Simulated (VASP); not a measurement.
Set up this calculation in VASP 6.6.1, as the native input.

```yaml
Task: band structure
Functional: PBE
Potentials_or_basis: VASP PAW PBE potentials, release 64 (As, Ga_d)
Cutoff: 520 eV
k_mesh: 8 × 8 × 4
Occupations: fermi-dirac, width 0.05 eV
Spin: no spin polarisation
Further_INCAR_settings: ALGO = Normal; EDIFF = 1e-06; NBANDS = 26
```

The system is GaAs.

```
As Ga
1.0
     3.99359    0.00000    0.00000
    -1.99680    3.45855    0.00000
     0.00000    0.00000    6.58611
As Ga
2 2
Direct
  0.66667 0.33333 0.87402
  0.33333 0.66667 0.37402
  0.66667 0.33333 0.49998
  0.33333 0.66667 0.99998
```

Measurements of this composition are mostly on another form, of space group No. 216.

One way to write it, as run:

POSCAR

```
GaAs
1.0
    3.9935904432      0.0000000000      0.0000000000
   -1.9967952216      3.4585507761      0.0000000000
    0.0000000000      0.0000000000      6.5861091900
As Ga
2 2
Direct
    0.6666666667      0.3333333333      0.8740159000
    0.3333333333      0.6666666667      0.3740159000
    0.6666666667      0.3333333333      0.4999841000
    0.3333333333      0.6666666667      0.9999841000
```

INCAR.step1

```
  PREC = Accurate
  ENCUT = 520
  EDIFF = 1E-6
  ISMEAR = -1
  SIGMA = 0.05
  LREAL = False
  LASPH = True
  NELM = 80
  ALGO = Normal
  ISIF = 2
  LWAVE = False
  LCHARG = True
  GGA = PE
  NBANDS = 26
```

KPOINTS.step1

```
Automatic mesh
0
Gamma
  8 8 4
```

INCAR.step2

```
  PREC = Accurate
  ENCUT = 520
  EDIFF = 1E-6
  ISMEAR = 0
  SIGMA = 0.05
  LREAL = False
  LASPH = True
  NELM = 80
  ALGO = Normal
  ISIF = 2
  LWAVE = False
  LCHARG = False
  GGA = PE
  NBANDS = 26
  ICHARG = 11
```

KPOINTS.step2

```
path GMKGALHA,LM,KH
10
line-mode
reciprocal
 0.0000000000  0.0000000000  0.0000000000  G
 0.5000000000  0.0000000000  0.0000000000  M

 0.5000000000  0.0000000000  0.0000000000  M
 0.3333333333  0.3333333333  0.0000000000  K

 0.3333333333  0.3333333333  0.0000000000  K
 0.0000000000  0.0000000000  0.0000000000  G

 0.0000000000  0.0000000000  0.0000000000  G
 0.0000000000  0.0000000000  0.5000000000  A

 0.0000000000  0.0000000000  0.5000000000  A
 0.5000000000  0.0000000000  0.5000000000  L

 0.5000000000  0.0000000000  0.5000000000  L
 0.3333333333  0.3333333333  0.5000000000  H

 0.3333333333  0.3333333333  0.5000000000  H
 0.0000000000  0.0000000000  0.5000000000  A

 0.5000000000  0.0000000000  0.5000000000  L
 0.5000000000  0.0000000000  0.0000000000  M

 0.3333333333  0.3333333333  0.0000000000  K
 0.3333333333  0.3333333333  0.5000000000  H
```

Potentials or basis: VASP PAW PBE potentials, release 64 (As, Ga_d).

Run with:

```sh
$ cat potpaw_PBE.64/As/POTCAR potpaw_PBE.64/Ga_d/POTCAR > POTCAR
$ cp INCAR.step1 INCAR
$ cp KPOINTS.step1 KPOINTS
$ mpirun -np 1 vasp_std > vasp.out
$ cp INCAR.step2 INCAR
$ cp KPOINTS.step2 KPOINTS
$ mpirun -np 1 vasp_std > vasp.out
```

It gave:

```yaml
Band_gap_on_the_k_mesh: 0.47 eV, direct
Band_gap_along_the_path: 0.47 eV, direct
```

Caveat: the log is that of the step along the path at fixed density, whose energy, stress, charges and moments have no meaning.

It took 88 s on 1 thread of AMD EPYC 9R45 (Zen 5) (shared host), peak memory 0.28 GiB.
